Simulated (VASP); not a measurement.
Here is a VASP 6.6.1 calculation.

File INCAR:

```
SYSTEM = PbI2
PREC = Accurate ; ENCUT = 520
EDIFF = 1E-7 ; ISMEAR = -1
SIGMA = 0.05 ; LREAL = .FALSE.
LASPH = .TRUE. ; NELM = 60
ALGO = Normal ; ISIF = 2
LWAVE = .FALSE. ; LCHARG = .TRUE.
GGA = PE ; LELF = .TRUE.
LVHAR = .TRUE. ; NBANDS = 21
```

KPOINTS

```
Automatic mesh
0
G
  7 7 7
  0 0 0
```

File POSCAR:

```
PbI2
1.0
    2.2785000000      1.3154925883      6.9790000000
   -2.2785000000      1.3154925883      6.9790000000
    0.0000000000     -2.6309851767      6.9790000000
Pb I
1 2
Direct
   -0.0077630000      0.0035770000     -0.0001310000
    0.7486270000      0.7651600000      0.7506240000
    0.2396020000      0.2504650000      0.2396980000
```

Potentials or basis: VASP PAW PBE potentials, release 64 (Pb_d, I).

Run with:

```console
$ cat potpaw_PBE.64/Pb_d/POTCAR potpaw_PBE.64/I/POTCAR > POTCAR
$ mpirun -np 1 vasp_std > vasp.out
```

Q: Estimate the largest force.

A: 0.108 eV/Å.

Q: Predict the pressure.

A: 1.6 GPa.

Stress tensor (GPa, compression positive):
```
 1.56  0.05  0.07
 0.05  1.57 -0.01
 0.07 -0.01  1.70
```

Cost: the PBE single point behind this (3 atoms in its input) took 11 min of wall time on one MPI rank of Intel Xeon Platinum 8488C (Sapphire Rapids). The host was shared, so the time is rough.
